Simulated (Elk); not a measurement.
Momentum density of HgS (P3_221)

```yaml
crystal:
  lattice:
    - [4.14500, 0.00000, 0.00000]
    - [-2.07250, 3.58968, 0.00000]
    - [0.00000, 0.00000, 9.49600]
  atoms:
    - { symbol: Hg, position: [0.71980, 0.00000, 0.66667] }
    - { symbol: Hg, position: [0.00000, 0.71980, 0.33333] }
    - { symbol: Hg, position: [0.28020, 0.28020, 0.00000] }
    - { symbol: S, position: [0.48890, 0.00000, 0.16667] }
    - { symbol: S, position: [0.00000, 0.48890, 0.83333] }
    - { symbol: S, position: [0.51110, 0.51110, 0.50000] }
```

Conventional cell: a = 4.145 Å, b = 4.145 Å, c = 9.496 Å, α = 90.00°, β = 90.00°, γ = 120.00°. Hg (atom 1) is surrounded by 2 S at 2.37 Å. Around S (atom 4) lie 2 Hg at 2.37 Å.

Unless marked otherwise, the numbers come from PBEsol, all-electron APW+lo in Elk 11.2.3 with local patches, scalar-relativistic. k mesh 6×6×2, Fermi-Dirac smearing of 0.027 eV, RKmax 7.5. Cell and positions are as listed in the database, not relaxed.

The momentum density of the 72 electrons in bands (cores left out) is summed up to 8 bohr⁻¹ and integrated over planes: J(p) = ∬ ρ(p) d²p⊥, in electrons a cell per bohr⁻¹, impulse approximation, no correlation correction.

(1) What are the directional profiles (Cartesian directions)?

(2) How many electrons have |p| along the first direction under 4 bohr⁻¹, and how large is the anisotropy?

Results:

(1) 

```
p (bohr⁻¹)    J[x]    J[y]    J[z]
      0.00  27.799  27.689  28.210
      0.25  26.705  26.600  26.741
      0.50  22.966  23.202  23.228
      0.75  18.417  18.147  18.097
      1.00  13.650  13.754  13.742
      1.25  10.702  10.755  10.682
      1.50   8.395   8.359   8.308
      1.75   6.289   6.327   6.268
      2.00   4.682   4.668   4.624
      2.25   3.347   3.348   3.314
      2.50   2.320   2.343   2.328
      2.75   1.612   1.610   1.606
      3.00   1.109   1.104   1.099
      3.25   0.764   0.767   0.771
      3.50   0.551   0.556   0.554
      3.75   0.431   0.432   0.433
      4.00   0.363   0.360   0.360
```

(2) Twice the area under J[x] is 68.01 (the cutoff trims the planes, and the coarse grid in p adds an error of a per cent or so) of 72; the rest lies at higher momentum, in the tails that orthogonality to the cores and any tightly bound shells give, or beyond the cutoff. Against J[x], the largest difference is J[z] − J[x] near p = 0.00, 0.411, or 1.5 % of J(0).

Caveats: no spin-orbit coupling on heavy atoms; this read-out of Elk was held against a second program or published values on a few crystals only; momentum cutoff trims the tails of tight shells.

The Elk run behind this (6 atoms in its input, one SCF iteration) took 9 min of wall time on 2 threads of Arm Neoverse N1. Launch command: `OMP_NUM_THREADS=2 elk`. The host was shared with other jobs.
